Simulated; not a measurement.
Run this with the Python package of the program (0.2.0) and show what comes out.

`push.py`:
```python
# -*- coding: utf-8 -*-
"""Energy and force of FeCo as one atom is pushed off its site."""

import warnings

import dft as az
import numpy as np

warnings.simplefilter("ignore", az.DeckWarning)

vectors = np.array([
    [2.857, 0.0, 0.0],
    [0.0, 2.857, 0.0],
    [0.0, 0.0, 2.857],
])
feco = (
    az.Lattice.of(vectors)
    .atom("Fe", (0.5, 0.5, 0.5))
    .atom("Co", (0.0, 0.0, 0.0))
    .moments(Fe=2.4, Co=1.8)
)

inverse = np.linalg.inv(np.array(feco.lattice.vectors))
home = np.array(feco.sites[1].position)
values = np.linspace(-0.2, 0.2, 5)
energies, pulls = [], []
for shift in values:
    moved = feco.move(1, to=home + shift * inverse[1])
    base = (
        moved.calculation()
        .kpoints(spacing=0.29)
        .occupations(az.OccupationsMethod.FERMI_DIRAC, width=0.05)
        .functional("PBE")
        .spin("collinear")
        .forces()
    )
    report = base.run().report
    energies.append(report["free_energy_ev"])
    pulls.append(report["forces_ev_ang"][1][1])

# the force is minus the slope of the free energy
print("shift (A)   dE (eV)   force along y (eV/A)")
for shift, e, f in zip(values, energies, pulls):
    print(f"{shift:8.3f} {e - energies[2]:10.5f} {f:12.4f}")
print(f"stiffness from energies {2 * np.polyfit(values, energies, 2)[0]:.3f}, from forces {-np.polyfit(values, pulls, 1)[0]:.3f} eV/A^2")
```

```console
$ python push.py
shift (A)   dE (eV)   force along y (eV/A)
  -0.200    0.13248       1.3440
  -0.100    0.03278       0.6553
   0.000    0.00000       0.0000
   0.100    0.03278      -0.6553
   0.200    0.13248      -1.3440
stiffness from energies 6.634, from forces 6.687 eV/A^2
```

The curvature of the energy gives 6.634 eV/Å² and the slope of the force 6.687 eV/Å², a positive curvature.

Caveats:
- Other magnetic orders than the one started from may lie lower.
- For a metal this k-point mesh is coarse: on a finer one energies can move by several to tens of meV an atom and pressures by half a GPa or more, differences at one mesh by less.
- In a metal a curvature from energy changes of a few meV or less hangs on mesh and smearing, in size and even in sign.
- The starting cell is as deposited in a crystallographic database; the results hold for this polymorph, which needn't be the stable one.
- All periodic images of the atom move with it, so the curvature is one diagonal element of the zone-centre force constants and no normal mode; a positive value doesn't exclude soft modes in which several atoms move.
- By the engine's processor time: 41 s on 1 thread of Intel(R) Xeon(R) Processor @ 2.30GHz, on a shared host, peak memory 0.62 GiB.

(A comment or docstring line of the script was reworded after the run, the code is as it ran.)
